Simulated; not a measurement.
## LiPb: frozen-core PAW against all-electron methods

```xyz
2
Lattice="3.5220 0.0000 0.0000 0.0000 3.5220 0.0000 0.0000 0.0000 3.5220" Properties=species:S:1:pos:R:3 pbc="T T T"
Li    1.8072    1.8072    1.8072
Pb    0.0000    0.0000    0.0000
```

Atom numbers follow the list: Li1, Pb2.

The cell is COD entry 1522614, as deposited and not checked against the literature; nothing was relaxed. It is an old determination, and later ones may differ. The listed cell was then made from it by scaling, straining or moving an atom.

No spin–orbit coupling, which matters for the heavy atoms here.

Methods: DFT, PBE, PAW with the program's default frozen-core files, scalar-relativistic; DFT, PBE, all-electron PAW with datasets made for the crystal, scalar-relativistic; DFT, PBE, all-electron LAPW, scalar-relativistic.

For PAW: a Γ-centred 10×10×10 k mesh, Fermi–Dirac smearing of 0.03 eV, cutoff 420 eV, no spin polarisation. The crystal-made all-electron datasets (AE datasets) take a cutoff of 260 eV at this cell. LAPW targets a basis error of 0.5 meV/atom. The runs share mesh, smearing and spin set-up. Plane-wave (PAW) pressures include the program's estimate of the Pulay term.

Stress and pressure are positive in compression.

The change that made this cell: atom 1 (Li) moved by (0.0462, 0.0462, 0.0462) Å.

| quantity | PAW | AE datasets | LAPW |
| --- | --- | --- | --- |
| pressure (GPa) | 1.40 | 1.41 | 1.41 |
| force on Li1, x (eV/Å) | -0.073 | -0.073 | -0.073 |
| force on Pb2, x (eV/Å) | 0.073 | 0.073 | 0.073 |

Time and hardware: 3 timed runs behind this (inputs of 2 atoms) took 5.9 to 25 s of wall time each, on one thread of Arm Neoverse V2. Launch command: `dft run input.yaml --threads 1 --pin off --max-ram 2048MiB --backend cpu --events-out ev --progress --plain --runs-dir out`. The hosts were shared, and the program was a development build.
